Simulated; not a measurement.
# CsHgF3: a trial structure relaxed

Aim: relax CsHgF3 from this start, structure reported for this formula (Pm-3m, No. 221), and see where it ends.

Computed with an electronic-structure code (DFT PBE, scalar-relativistic, plane waves, PAW, unless a step's input says otherwise).

**1. Starting point**

It takes space group Pm-3m (No. 221, cubic). The conventional cell has a = 4.570 Å, b = 4.570 Å, c = 4.570 Å, α = 90.00°, β = 90.00°, γ = 90.00°. Cs (site symmetry m-3m) is surrounded by 12 F at 3.23 Å. Hg (site symmetry m-3m) is surrounded by 6 F at 2.29 Å. Around F (site symmetry 4/mmm) lie 2 Hg at 2.29 Å and 4 Cs at 3.23 Å.

As a file:

```
CELL_PARAMETERS angstrom
4.57000 0.00000 0.00000
0.00000 4.57000 0.00000
0.00000 0.00000 4.57000
ATOMIC_POSITIONS crystal
Cs 0.00000 0.00000 0.00000
Hg 0.50000 0.50000 0.50000
F 0.00000 0.50000 0.50000
F 0.50000 0.00000 0.50000
F 0.50000 0.50000 0.00000
```

**2. A first look at the start**

Contents of input.yaml:

```yaml
crystal:
  lattice:
    - [4.57, 0.0, 0.0]
    - [0.0, 4.57, 0.0]
    - [0.0, 0.0, 4.57]
  atoms:
    - { symbol: Cs, position: [0.0, 0.0, 0.0] }
    - { symbol: Hg, position: [0.5, 0.5, 0.5] }
    - { symbol: F, position: [0.0, 0.5, 0.5] }
    - { symbol: F, position: [0.5, 0.0, 0.5] }
    - { symbol: F, position: [0.5, 0.5, 0.0] }
basis:
  ecutwfc: 420
kpoints:
  mp_grid: { grid: [4, 4, 4] }
hamiltonian:
  xc: pbe
scf:
  occupations: { method: gaussian, width: 0.1 }
  lower_state_search: "off"
output:
  forces: true
  stress: true
  eigenvalues: true
```

Started as:

```bash
dft run input.yaml --threads 1 --pin off --max-ram 2560MiB --backend cpu --events-out ev --progress --plain --runs-dir out
```

Standard output, shortened:

```text
[...]
SCF converged after 6 iterations
Free energy (F): -21910.839604 eV
[...]
E sigma→0 (E₀):  -21910.839604 eV
Entropy (-TS):   -0.000000 eV (-0.000 meV/atom)
Fermi energy:    6.096308 eV
[...]
--- Forces (eV/Å), atoms counted from 1 ---
  atom   1  Cs    -0.00000000    -0.00000000    -0.00000000
  atom   2  Hg     0.00000000     0.00000000     0.00000000
  atom   3  F      0.00000000    -0.00000000     0.00000000
  atom   4  F      0.00000000    -0.00000000     0.00000000
  atom   5  F      0.00000000    -0.00000000     0.00000000
[...]
--- Stress (GPa, compression-positive) ---
        3.607076       0.000000       0.000000
        0.000000       3.607076       0.000000
        0.000000       0.000000       3.607076
  P = ⅓ Tr σ = 3.6071 GPa (36.071 kbar)
--- Band table (eV; the first three rows and the last of 10) ---
[...]
```

Run time: 1.9 s. Hardware: 1 thread of Arm Neoverse V2, shared host; peak memory 0.34 GiB.

The probe gives pressure 3.6 GPa, largest force 0.00 eV/Å, gap on this mesh 0.67 eV. The gap decides the next run's mesh: 6×6×6 points and a smearing of 0.02 eV.

**3. The relaxation**

Changes to input.yaml since step 2:

```diff
@@ -14,3 +14,3 @@
 kpoints:
-  mp_grid: { grid: [4, 4, 4] }
+  mp_grid: { grid: [6, 6, 6] }
 hamiltonian:
@@ -18,4 +18,3 @@
 scf:
-  occupations: { method: gaussian, width: 0.1 }
-  lower_state_search: "off"
+  occupations: { method: gaussian, width: 0.02 }
 output:
@@ -24 +23,6 @@
   eigenvalues: true
+relax:
+  adjacent_minimum: "off"
+  f_tol: 0.01
+  max_steps: 80
+  cell: { stress_tol: 0.05 }
```

Started as:

```bash
dft run input.yaml --threads 1 --pin off --max-ram 2560MiB --backend cpu --events-out ev --progress --plain --runs-dir out
```

Standard output:

```text
Warning: RAYON_NUM_THREADS=1 ignored (pool sized by the plan → 1); use --threads N
Engine: dft, aarch64-unknown-linux-gnu
Pseudopotentials: kind: paw
Pseudopotential: Cs, paw, valence charge 9, recommended cutoff 420 eV (normal), Cs.paw
Pseudopotential: Hg, paw, valence charge 20, recommended cutoff 420 eV (normal), Hg.paw
Pseudopotential: F, paw, valence charge 7, recommended cutoff 420 eV (normal), F.paw
Functional definition: PBE
  parameter kappa = 0.804
  parameter beta = 0.06672455060314922
  exchange = pbe_x(kappa = kappa, mu = beta*pi^2/3)
  correlation = pbe_c(beta = beta)
Crystal: 5 atoms, lattice volume = 95.444 Å³
Basis set: ecut = 420 eV, 1863 PW (Γ), exchange–correlation on 64×64×64 points (8 copies of the dense FFT grid, shifted against one another)
Bands: 30, of which v1, the nominal top of the filled ones, is band 25 counted from 1 (24 counted from 0)
Symmetry: 48 space group operations
Space group: Pm-3m (ITA 221), of the structure as read, at distance tolerance 4.6e-5 Å
k-points: 20 of 216
Non-local potential: Cs, projectors of the file, l = 0: 3, l = 1: 2, l = 2: 2, l = 3: 2
Non-local potential: Hg, projectors of the file, l = 0: 3, l = 1: 2, l = 2: 2, l = 3: 1
Non-local potential: F, projectors of the file, l = 0: 2, l = 1: 2, l = 2: 1
PAW form: soft (Blöchl's): semilocal exchange-correlation on the pseudo side does not see the compensation charge
PAW one-centre angular grid: Cs, 194 points (default); XC on 64 Gauss nodes
PAW one-centre angular grid: Hg, 590 points (default); XC on 64 Gauss nodes
PAW one-centre angular grid: F, 110 points (default); XC on 64 Gauss nodes
Initial density: superposition of atomic densities (neutral atoms: chi_scale 0, normalization atom), corrected by the library's trained network
Initial wavefunctions: pseudopotential atomic-orbital guess
Functional: x = pbe(κ = 0.804, μ = 0.2195149727645171), c = pbe(β = 0.06672455060314922)
SCF iter   1: F=—  HF=-21910.837210 eV  |F-HF|=—  |Δ(HF+E_count)|=         —  Δρ=6.10e-4  dr2=1.57e-4  ethr=1.77e-3  ⟨swp⟩=7.0  Hψ=2608  notcnv=0
preconditioner: auto → Resta (q_TF=auto, 2.450 Å⁻¹)  ε∞=4.1  [insulator: Δε(μ)=0.668 eV  Ē_g=14.030 eV  σ=0.020 eV  W_gap=1.00  n_scr=26 (ndim 8)  ℏωp=24.6 eV  f_vac=0.067  D(μ)=0.00/eV (n_scr^D=0)  ε∞_Penn≈4.1]
SCF iter   2: F=—  HF=-21910.839771 eV  |F-HF|=—  |Δ(HF+E_count)|=   2.56e-3  Δρ=4.71e-4  dr2=1.10e-4  ethr=3.14e-7  ⟨swp⟩=3.0  Hψ=1468  notcnv=0  defer=3
SCF iter   3: F=—  HF=-21910.839810 eV  |F-HF|=—  |Δ(HF+E_count)|=   3.81e-5  Δρ=2.25e-4  dr2=1.84e-5  ethr=2.21e-7  ⟨swp⟩=2.0  Hψ=730  notcnv=0  defer=5
SCF iter   4: F=—  HF=-21910.839883 eV  |F-HF|=—  |Δ(HF+E_count)|=   7.40e-5  Δρ=1.23e-4  dr2=9.58e-6  ethr=3.68e-8  ⟨swp⟩=2.0  Hψ=1000  notcnv=0  defer=5
SCF iter   5: F=—  HF=-21910.839882 eV  |F-HF|=—  |Δ(HF+E_count)|=   1.51e-6  Δρ=5.67e-5  dr2=2.24e-6  ethr=1.92e-8  ⟨swp⟩=2.4  Hψ=959  notcnv=0  defer=5
SCF iter   6: F=—  HF=-21910.839882 eV  |F-HF|=—  |Δ(HF+E_count)|=   4.17e-7  Δρ=2.11e-5  dr2=3.09e-7  ethr=4.48e-9  ⟨swp⟩=2.1  Hψ=757  notcnv=0  defer=5
SCF iter   7: F=-21910.839881 eV  HF=-21910.839881 eV  |F-HF|=1.35e-8  |Δ(HF+E_count)|=   7.13e-8  Δρ=5.07e-6  dr2=1.81e-8  ethr=2.00e-10  ⟨swp⟩=7.0  Hψ=2295  notcnv=0
SCF 1 converged in 7 iterations: F = -21910.839881 eV  dr2 = 1.81e-8
relax step   1: F+E_penalty+E_count = -21910.83988145 eV  Δ(F+E_penalty+E_count) = +0.000e0 eV  max|allowed force component| = 1.539e-28 eV/Å  Δτ_max = 0.0000 Å  P = +3.608 GPa  Ω = 95.444 Å³  (7 SCF iters, dr2 threshold 1.00e-7 eV, accepted)
Crystal: 5 atoms, lattice volume = 101.976 Å³
Basis set: ecut = 420 eV, 1935 PW (Γ), exchange–correlation on 64×64×64 points (8 copies of the dense FFT grid, shifted against one another)
Initial density: handed on by an earlier stage of this run
Initial wavefunctions: those handed on with the density
iter 1 solved again at ethr=1.04e-4 eV; its pass at ethr=3.10e-3 eV (dr2=5.20e-2 eV) is discarded
SCF iter   1: F=—  HF=-21910.897807 eV  |F-HF|=—  |Δ(HF+E_count)|=         —  Δρ=6.03e-3  dr2=5.01e-2  ethr=1.04e-4  ⟨swp⟩=2.0  Hψ=3098  notcnv=0
preconditioner: auto → Resta (q_TF=auto, 2.423 Å⁻¹)  ε∞=4.0  [insulator: Δε(μ)=0.741 eV  Ē_g=13.754 eV  σ=0.020 eV  W_gap=1.00  n_scr=26 (ndim 8)  ℏωp=23.8 eV  f_vac=0.084  D(μ)=0.00/eV (n_scr^D=0)  ε∞_Penn≈4.0]
SCF iter   2: F=—  HF=-21910.884051 eV  |F-HF|=—  |Δ(HF+E_count)|=   1.38e-2  Δρ=3.55e-3  dr2=6.36e-3  ethr=1.00e-4  ⟨swp⟩=2.0  Hψ=913  notcnv=0
SCF iter   3: F=—  HF=-21910.882354 eV  |F-HF|=—  |Δ(HF+E_count)|=   1.70e-3  Δρ=1.38e-3  dr2=1.87e-3  ethr=1.27e-5  ⟨swp⟩=2.1  Hψ=1076  notcnv=0  defer=15
SCF iter   4: F=—  HF=-21910.881811 eV  |F-HF|=—  |Δ(HF+E_count)|=   5.43e-4  Δρ=3.28e-4  dr2=1.06e-4  ethr=3.75e-6  ⟨swp⟩=2.5  Hψ=910  notcnv=0  defer=15
SCF iter   5: F=—  HF=-21910.882189 eV  |F-HF|=—  |Δ(HF+E_count)|=   3.78e-4  Δρ=9.81e-5  dr2=1.17e-5  ethr=2.11e-7  ⟨swp⟩=2.1  Hψ=969  notcnv=0  defer=15
SCF iter   6: F=-21910.882194 eV  HF=-21910.882194 eV  |F-HF|=5.27e-8  |Δ(HF+E_count)|=   5.42e-6  Δρ=2.38e-5  dr2=3.71e-7  ethr=1.00e-9  ⟨swp⟩=6.3  Hψ=2995  notcnv=0
SCF 2 converged in 6 iterations: F = -21910.882194 eV  dr2 = 3.71e-7
relax step   2: F+E_penalty+E_count = -21910.88219425 eV  Δ(F+E_penalty+E_count) = -4.231e-2 eV  max|allowed force component| = 8.152e-30 eV/Å  Δτ_max = 0.0000 Å  P = -0.566 GPa  Ω = 101.976 Å³  energy of the carried Pulay correction = -1.534e-2 eV  (6 SCF iters, dr2 threshold 5.00e-7 eV, accepted)
Crystal: 5 atoms, lattice volume = 101.038 Å³
iter 1 solved again at ethr=2.86e-6 eV; its pass at ethr=3.10e-3 eV (dr2=1.43e-3 eV) is discarded
SCF iter   1: F=—  HF=-21910.886117 eV  |F-HF|=—  |Δ(HF+E_count)|=         —  Δρ=8.39e-4  dr2=9.33e-4  ethr=2.86e-6  ⟨swp⟩=2.1  Hψ=2876  notcnv=0
preconditioner: auto → Resta (q_TF=auto, 2.426 Å⁻¹)  ε∞=4.0  [insulator: Δε(μ)=0.664 eV  Ē_g=13.765 eV  σ=0.020 eV  W_gap=1.00  n_scr=26 (ndim 8)  ℏωp=23.9 eV  f_vac=0.075  D(μ)=0.00/eV (n_scr^D=0)  ε∞_Penn≈4.0]
SCF iter   2: F=—  HF=-21910.885863 eV  |F-HF|=—  |Δ(HF+E_count)|=   2.55e-4  Δρ=5.01e-4  dr2=1.19e-4  ethr=1.87e-6  ⟨swp⟩=2.0  Hψ=824  notcnv=0
SCF iter   3: F=—  HF=-21910.886131 eV  |F-HF|=—  |Δ(HF+E_count)|=   2.68e-4  Δρ=1.90e-4  dr2=3.54e-5  ethr=2.38e-7  ⟨swp⟩=2.0  Hψ=1018  notcnv=0
SCF iter   4: F=—  HF=-21910.886120 eV  |F-HF|=—  |Δ(HF+E_count)|=   1.13e-5  Δρ=4.17e-5  dr2=1.78e-6  ethr=7.09e-8  ⟨swp⟩=2.6  Hψ=991  notcnv=0
SCF iter   5: F=-21910.886120 eV  HF=-21910.886120 eV  |F-HF|=3.18e-8  |Δ(HF+E_count)|=   2.18e-7  Δρ=1.12e-5  dr2=1.58e-7  ethr=1.00e-9  ⟨swp⟩=5.0  Hψ=2470  notcnv=0
SCF 3 converged in 5 iterations: F = -21910.886120 eV  dr2 = 1.58e-7
relax step   3: F+E_penalty+E_count = -21910.88611991 eV  Δ(F+E_penalty+E_count) = -3.926e-3 eV  max|allowed force component| = 3.067e-29 eV/Å  Δτ_max = 0.0000 Å  P = -0.040 GPa  Ω = 101.038 Å³  energy of the carried Pulay correction = -1.320e-2 eV  (5 SCF iters, dr2 threshold 5.00e-7 eV, accepted)
Initial wavefunctions: pseudopotential atomic-orbital guess (no wavefunctions were taken with the density)
iter 1 solved again at ethr=6.00e-7 eV; its pass at ethr=3.10e-3 eV (dr2=3.00e-4 eV) is discarded
SCF iter   1: F=—  HF=-21910.902839 eV  |F-HF|=—  |Δ(HF+E_count)|=         —  Δρ=6.48e-4  dr2=5.77e-5  ethr=6.00e-7  ⟨swp⟩=3.0  Hψ=3999  notcnv=0
preconditioner: auto → Resta (q_TF=auto, 2.426 Å⁻¹)  ε∞=4.0  [insulator: Δε(μ)=0.675 eV  Ē_g=13.770 eV  σ=0.020 eV  W_gap=1.00  n_scr=26 (ndim 8)  ℏωp=23.9 eV  f_vac=0.076  D(μ)=0.00/eV (n_scr^D=0)  ε∞_Penn≈4.0]
SCF iter   2: F=—  HF=-21910.904541 eV  |F-HF|=—  |Δ(HF+E_count)|=   1.70e-3  Δρ=2.84e-4  dr2=1.78e-5  ethr=1.15e-7  ⟨swp⟩=2.0  Hψ=1020  notcnv=0
SCF iter   3: F=—  HF=-21910.904894 eV  |F-HF|=—  |Δ(HF+E_count)|=   3.52e-4  Δρ=1.42e-4  dr2=2.22e-6  ethr=3.57e-8  ⟨swp⟩=2.0  Hψ=718  notcnv=0
SCF iter   4: F=—  HF=-21910.904990 eV  |F-HF|=—  |Δ(HF+E_count)|=   9.65e-5  Δρ=5.42e-6  dr2=2.83e-8  ethr=4.44e-9  ⟨swp⟩=2.0  Hψ=1015  notcnv=0
SCF iter   5: F=—  HF=-21910.904990 eV  |F-HF|=—  |Δ(HF+E_count)|=   1.85e-8  Δρ=1.74e-6  dr2=2.98e-9  ethr=5.65e-11  ⟨swp⟩=2.4  Hψ=936  notcnv=0
SCF iter   6: F=—  HF=-21910.904990 eV  |F-HF|=—  |Δ(HF+E_count)|=  2.84e-10  Δρ=6.89e-7  dr2=5.50e-10  ethr=5.96e-12  ⟨swp⟩=2.0  Hψ=931  notcnv=0
SCF iter   7: F=-21910.904990 eV  HF=-21910.904990 eV  |F-HF|=3.64e-12  |Δ(HF+E_count)|=  1.09e-11  Δρ=1.24e-7  dr2=1.03e-11  ethr=1.00e-12  ⟨swp⟩=3.0  Hψ=2475  notcnv=0
SCF 4 converged in 7 iterations: F = -21910.904990 eV  dr2 = 1.03e-11
relax step   4: F+E_penalty+E_count = -21910.90499025 eV  Δ(F+E_penalty+E_count) = -1.887e-2 eV  max|allowed force component| = 1.378e-29 eV/Å  Δτ_max = 0.0000 Å  P = +0.311 GPa  Ω = 101.038 Å³  stress off target by 3.11e-1 GPa  SCF on the basis re-selected at this cell (its energy is not comparable with the rows above)  (7 SCF iters)
basis re-selected at this cell: Δ(F+E_penalty+E_count) = -1.887e-2 eV, ΔP = +0.351 GPa vs the last step (what re-selecting the basis moved, of the pressure what is left beyond the Pulay correction that the steps carried, after the strain that the cell walked since its last selection, with what the two solves' SCF thresholds leave and, on support functions, any second-order correction that the steps lacked; it is no measure of the basis error at this ecutwfc). This SCF's stress stands 3.11e-1 GPa from its target on what of the cell is left free (relax.cell.stress_tol is 5.00e-2 GPa) and its largest allowed force component is 1.38e-29 eV/Å (relax.f_tol is 1.00e-2 eV/Å): not within both, so this SCF does not close the relaxation
Crystal: 5 atoms, lattice volume = 101.588 Å³
iter 1 solved again at ethr=9.59e-7 eV; its pass at ethr=3.10e-3 eV (dr2=4.79e-4 eV) is discarded
SCF iter   1: F=—  HF=-21910.904029 eV  |F-HF|=—  |Δ(HF+E_count)|=         —  Δρ=5.06e-4  dr2=3.37e-4  ethr=9.59e-7  ⟨swp⟩=2.1  Hψ=2890  notcnv=0
preconditioner: auto → Resta (q_TF=auto, 2.424 Å⁻¹)  ε∞=4.0  [insulator: Δε(μ)=0.679 eV  Ē_g=13.747 eV  σ=0.020 eV  W_gap=1.00  n_scr=26 (ndim 8)  ℏωp=23.9 eV  f_vac=0.078  D(μ)=0.00/eV (n_scr^D=0)  ε∞_Penn≈4.0]
SCF iter   2: F=—  HF=-21910.903947 eV  |F-HF|=—  |Δ(HF+E_count)|=   8.23e-5  Δρ=2.96e-4  dr2=4.21e-5  ethr=6.74e-7  ⟨swp⟩=2.0  Hψ=816  notcnv=0
SCF iter   3: F=—  HF=-21910.904289 eV  |F-HF|=—  |Δ(HF+E_count)|=   3.43e-4  Δρ=1.11e-4  dr2=1.24e-5  ethr=8.41e-8  ⟨swp⟩=2.0  Hψ=1020  notcnv=0
SCF iter   4: F=—  HF=-21910.904286 eV  |F-HF|=—  |Δ(HF+E_count)|=   3.76e-6  Δρ=2.65e-5  dr2=7.48e-7  ethr=2.49e-8  ⟨swp⟩=2.4  Hψ=922  notcnv=0
SCF iter   5: F=-21910.904286 eV  HF=-21910.904286 eV  |F-HF|=1.43e-8  |Δ(HF+E_count)|=   6.67e-8  Δρ=8.64e-6  dr2=9.41e-8  ethr=4.84e-10  ⟨swp⟩=5.0  Hψ=2488  notcnv=0
SCF 5 converged in 5 iterations: F = -21910.904286 eV  dr2 = 9.41e-8
relax step   5: F+E_penalty+E_count = -21910.90428559 eV  Δ(F+E_penalty+E_count) = +7.047e-4 eV  max|allowed force component| = 2.657e-29 eV/Å  Δτ_max = 0.0000 Å  P = +0.033 GPa  Ω = 101.588 Å³  energy of the carried Pulay correction = -1.293e-3 eV  (5 SCF iters, dr2 threshold 2.42e-7 eV, accepted)
iter 1 solved again at ethr=3.03e-7 eV; its pass at ethr=3.10e-3 eV (dr2=1.52e-4 eV) is discarded
SCF iter   1: F=—  HF=-21910.904663 eV  |F-HF|=—  |Δ(HF+E_count)|=         —  Δρ=1.33e-4  dr2=8.42e-7  ethr=3.03e-7  ⟨swp⟩=3.0  Hψ=4197  notcnv=0
preconditioner: auto → Resta (q_TF=auto, 2.424 Å⁻¹)  ε∞=4.0  [insulator: Δε(μ)=0.674 eV  Ē_g=13.745 eV  σ=0.020 eV  W_gap=1.00  n_scr=26 (ndim 8)  ℏωp=23.9 eV  f_vac=0.078  D(μ)=0.00/eV (n_scr^D=0)  ε∞_Penn≈4.0]
SCF iter   2: F=—  HF=-21910.905388 eV  |F-HF|=—  |Δ(HF+E_count)|=   7.25e-4  Δρ=6.70e-5  dr2=3.14e-7  ethr=1.68e-9  ⟨swp⟩=2.3  Hψ=1086  notcnv=0
SCF iter   3: F=—  HF=-21910.905493 eV  |F-HF|=—  |Δ(HF+E_count)|=   1.05e-4  Δρ=2.90e-5  dr2=4.72e-8  ethr=6.27e-10  ⟨swp⟩=2.0  Hψ=905  notcnv=0
SCF iter   4: F=—  HF=-21910.905516 eV  |F-HF|=—  |Δ(HF+E_count)|=   2.32e-5  Δρ=2.11e-6  dr2=2.93e-9  ethr=9.45e-11  ⟨swp⟩=2.0  Hψ=979  notcnv=0
SCF iter   5: F=—  HF=-21910.905516 eV  |F-HF|=—  |Δ(HF+E_count)|=   2.82e-8  Δρ=8.46e-7  dr2=5.54e-10  ethr=5.85e-12  ⟨swp⟩=2.0  Hψ=1025  notcnv=0
SCF iter   6: F=—  HF=-21910.905516 eV  |F-HF|=—  |Δ(HF+E_count)|=   4.66e-9  Δρ=2.48e-7  dr2=5.76e-11  ethr=1.11e-12  ⟨swp⟩=2.0  Hψ=915  notcnv=0
SCF iter   7: F=-21910.905516 eV  HF=-21910.905516 eV  |F-HF|=0.00e0  |Δ(HF+E_count)|=  4.18e-10  Δρ=3.10e-8  dr2=8.97e-13  ethr=1.00e-12  ⟨swp⟩=4.0  Hψ=2027  notcnv=0
SCF 6 converged in 7 iterations: F = -21910.905516 eV  dr2 = 8.97e-13
relax step   6: F+E_penalty+E_count = -21910.90551638 eV  Δ(F+E_penalty+E_count) = -1.231e-3 eV  max|allowed force component| = 3.414e-29 eV/Å  Δτ_max = 0.0000 Å  P = +0.043 GPa  Ω = 101.588 Å³  stress off target by 4.28e-2 GPa  SCF on the basis re-selected at this cell (its energy is not comparable with the rows above)  (7 SCF iters)
basis re-selected at this cell: Δ(F+E_penalty+E_count) = -1.231e-3 eV, ΔP = +0.010 GPa vs the last step (what re-selecting the basis moved, of the pressure what is left beyond the Pulay correction that the steps carried, after the strain that the cell walked since its last selection, with what the two solves' SCF thresholds leave and, on support functions, any second-order correction that the steps lacked; it is no measure of the basis error at this ecutwfc). This SCF's stress stands 4.28e-2 GPa from its target on what of the cell is left free (relax.cell.stress_tol is 5.00e-2 GPa) and its largest allowed force component is 3.41e-29 eV/Å (relax.f_tol is 1.00e-2 eV/Å): within both
SCF converged after 7 iterations
Free energy (F): -21910.905516 eV
Harris-Foulkes:  -21910.905516 eV  (|F-HF|=0.00e0)
Internal energy: -21910.905516 eV  (E = F + TS)
E sigma→0 (E₀):  -21910.905516 eV
Fermi energy:    5.074168 eV
--- Per-component energies (eV) ---
  E_band       = -633.327850
  E_kinetic    = 1360.791085
  E_local      = -5892.175372  (includes V_loc(G=0)·N_el)
  E_nonlocal   = 327.337666
  E_hartree    = 2460.779002
  E_xc         = -632.180378
  E_vxc        = -692.844047  (∫ρ·V_xc dr)
  E_paw        = -15612.224368  (= ΣΔE_a)
  E_vpaw       = -658.002509  (= ΣTr[D̂ρ^β])
  E_aug_tail   = 0.007385  (compensation charges beyond the density's cutoff)
  E_ewald      = -3923.240536
  E_smearing   = -0.000000  (= −TS)
  E_closure    = 0.000000  (closes the sum)
  Σ components = -21910.905516   (vs F -21910.905516, Δ=0.00e0)
--- Forces (eV/Å), atoms counted from 1 ---
  atom   1  Cs     0.00000000    -0.00000000     0.00000000
  atom   2  Hg     0.00000000     0.00000000    -0.00000000
  atom   3  F     -0.00000000    -0.00000000    -0.00000000
  atom   4  F      0.00000000    -0.00000000    -0.00000000
  atom   5  F      0.00000000    -0.00000000    -0.00000000
  max |Σ_I F_I| component: 2.81e-29 eV/Å
--- Stress (GPa, compression-positive) ---
        0.042780       0.000000       0.000000
        0.000000       0.042780       0.000000
        0.000000       0.000000       0.042780
  P = ⅓ Tr σ = 0.0428 GPa (0.428 kbar)
--- Band table (eV; the first three rows and the last of 20) ---
  k-point 0: bands = ["-107.4518", "-55.9844", "-55.9844", "-55.9844", "-16.2486", "-16.0060", "-16.0060", "-14.1288", "-1.0749", "-1.0749", "-1.0749", "0.4932", "0.4932", "0.4932", "0.9074", "0.9074", "1.5158", "1.5158", "1.5158", "2.7598", "2.7598", "2.7598", "2.9509", "2.9509", "2.9509", "5.4107", "11.6347", "11.6347", "12.6427", "14.1771"]
  k-point 1: bands = ["-107.4518", "-55.9844", "-55.9844", "-55.9844", "-16.2262", "-16.0079", "-16.0057", "-14.1347", "-1.1037", "-1.0596", "-1.0596", "0.1238", "0.4560", "0.4560", "0.4943", "0.9079", "1.5068", "1.5068", "2.1305", "2.7317", "2.7786", "2.7786", "2.8215", "2.9674", "2.9674", "5.9541", "11.7893", "11.8248", "12.7573", "13.8647"]
  k-point 2: bands = ["-107.4518", "-55.9845", "-55.9844", "-55.9844", "-16.1754", "-16.0173", "-16.0050", "-14.1464", "-1.1852", "-1.0302", "-1.0302", "-0.6167", "0.3962", "0.3962", "0.4964", "0.9089", "1.4775", "1.4775", "2.4353", "2.6784", "2.7468", "2.7505", "2.7505", "3.0674", "3.0674", "7.1300", "11.5491", "12.1237", "13.4898", "13.4898"]
  k-point 19: bands = ["-107.4518", "-55.9845", "-55.9845", "-55.9845", "-16.0095", "-16.0095", "-16.0095", "-14.1394", "-1.5134", "-1.5134", "-1.5134", "-1.0665", "-1.0665", "-0.6727", "0.3326", "0.3326", "0.3326", "3.0751", "3.0751", "3.0751", "3.2478", "3.2478", "3.2478", "4.7361", "4.7361", "10.0469", "11.0413", "11.0413", "11.0413", "15.6702"]
--- Relaxed structure (4 steps of the walk, 4 accepted, 2 SCFs on fresh bases) ---
  F+E_penalty+E_count = -21910.90551638 eV   max|allowed force component| = 3.414e-29 eV/Å   (the final SCF, on the basis selected at the relaxed cell)
  cell:  # Å, volume = 101.5881 Å³
    - [4.666031106749311, 1.7333369499485123e-33, -7.703719777548943e-34]
    - [9.62964972193618e-34, 4.666031106749311, -2.6481536735324497e-34]
    - [-6.4197664812907865e-34, -2.6481536735324497e-34, 4.666031106749311]
  atoms:
    - { symbol: Cs, position: [8.990482599619844e-34, -4.916982498498536e-47, -2.247620649904295e-35] }
    - { symbol: Hg, position: [0.5, 0.5, 0.5] }
    - { symbol: F, position: [5.619051624761203e-34, 0.5, 0.5] }
    - { symbol: F, position: [0.5, -2.7994537573505657e-47, 0.5] }
    - { symbol: F, position: [0.5, 0.5, -1.910477552419338e-34] }
```

Wall time 22 s (1 thread of Arm Neoverse V2, shared host); peak memory 0.38 GiB.

Relaxation path:

```
step  energy from step 1 (eV/cell)  largest force component (eV/Å)  pressure (GPa)  volume (Å³)
   1                        0.0000                          0.0000            3.61        95.44
   2                       -0.0423                          0.0000           -0.57       101.98
   3                       -0.0462                          0.0000           -0.04       101.04
   4                       -0.0651                          0.0000            0.31       101.04
   5                       -0.0644                          0.0000            0.03       101.59
   6                       -0.0656                          0.0000            0.04       101.59
```

Step 1 is the start. Steps 4, 6 each repeat the geometry before them on a plane-wave basis chosen anew, so the energy can jump there without any move.

|  | before | after | change |
| --- | --- | --- | --- |
| a (Å) | 4.570 | 4.666 | +2.1 % |
| b (Å) | 4.570 | 4.666 | +2.1 % |
| c (Å) | 4.570 | 4.666 | +2.1 % |
| volume (Å³/atom) | 19.09 | 20.32 | +6.4 % |
| shortest distance (Å) | 2.285 | 2.333 | +2.1 % |
| space group (0.01 Å) | Pm-3m | Pm-3m | same |

The run keeps the 48 symmetry operations of the start, so it could not have lowered the symmetry.

(Continued in part 2 of 2.)
